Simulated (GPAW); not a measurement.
BaPbO3:

```
Pb Ba O
1.0
     4.36222    0.00000    0.00000
     0.00000    4.36222    0.00000
     0.00000    0.00000    4.36222
Pb Ba O
1 1 3
Direct
  0.00000 0.00000 0.00000
  0.50000 0.50000 0.50000
  0.50000 0.00000 0.00000
  0.00000 0.00000 0.50000
  0.00000 0.50000 0.00000
```

The cell comes from a database or a generator and needn't be the stable form of this composition.

Base run:

- Program: GPAW 26.7.0
- Functional: PBEsol
- Potentials or basis: PAW data sets generated in the run's folder for this functional
- Cutoff: 800 eV
- Basis: pw
- k mesh: 6 × 6 × 6
- Occupations: fermi-dirac, width 0.05 eV
- Spin: no spin polarisation

Its results: pressure -5.9 GPa.

**Question.** The run is repeated on the same cell with these changes: functional from PBEsol to r2SCAN; potentials or basis from PAW data sets generated in the run's folder for this functional to GPAW PAW data sets (gpaw-data 1.2.1). What comes out?

**Answer.** Pressure -5.3 GPa.

Caveats: the PAW data sets were made with another functional, which shifts forces and pressure a little (some runs).

Wall-clock times with 5 atoms in the input: PBEsol single point, 55 s on one thread of Arm Neoverse V2; r2SCAN band structure, 15 min on one thread of Arm Neoverse V1. This isn't a like-for-like benchmark. The hosts were shared with other jobs, which can slow a run.
